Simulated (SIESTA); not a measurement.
Runs of SIESTA 5.4.2 on MnO. The structure is cubic, space group Fm-3m (No. 225). The conventional cell has a = 4.448 Å, b = 4.448 Å, c = 4.448 Å, α = 90.00°, β = 90.00°, γ = 90.00°. Mn (site symmetry m-3m) is surrounded by 6 O at 2.22 Å. O (site symmetry m-3m) has 6 Mn at 2.22 Å as nearest neighbours. The cell is a database's computed one.

```csv
potentials or basis,spin,k mesh,gap on the mesh (eV),pressure (GPa),moment (μB)
"PseudoDojo 0.4 standard (PBE files), TZDP (energy shift 0.003 Ry; two zetas on semicore shells)","collinear, ferromagnetic start",7 × 7 × 7,none,0.7,4.81
"PseudoDojo 0.4 standard (PBE files), DZP (energy shift 0.003 Ry; two zetas on semicore shells)","collinear, zero start",10 × 10 × 10,none,-33.8,0.00
"PseudoDojo 0.4 standard (PBE files), DZP (energy shift 0.003 Ry; two zetas on semicore shells)","collinear, fm_larger start",10 × 10 × 10,none,1.5,4.83
"PseudoDojo 0.4 standard (PBE files), DZP (energy shift 0.003 Ry; two zetas on semicore shells)","collinear, ferromagnetic start",10 × 10 × 10,none,1.5,4.83
"PseudoDojo 0.4 standard (PBE files), SZP (energy shift 0.003 Ry)","collinear, ferromagnetic start",7 × 7 × 7,none,3.7,(a)
```

Alike in all rows: task single point; level PBE; cell as given; smearing fermi-dirac 0.05 eV; grid cutoff 800 Ry; energy shift 0.003 Ry.

Question: Fill in the values left out.

Answer: (a) 4.74.

Caveats: short orbitals over semicore shells can move pressures by several GPa; the basis of atomic orbitals isn't converged, which shifts pressures, moduli and gaps; semilocal functionals often make such compounds metallic where correlation or magnetic order opens a gap, which also shifts bond lengths; a cell with one magnetic atom can't hold antiferromagnetic order, which such compounds often take (some runs); the pressure on the cell as given is tens of GPa (some runs).

A gap of «none» marks a metal or a gap under the smearing width.

Cost: 5 timed runs behind this (PBE single point; inputs of 2 atoms) took 34 s to 1.7 min of wall time each (median 76 s), on one thread of Arm Neoverse V2 or Intel Xeon Platinum 8559C (Emerald Rapids). Launch command of the longest: `siesta < MnO.fdf > MnO.out 2>&1`. The hosts were shared with other jobs.
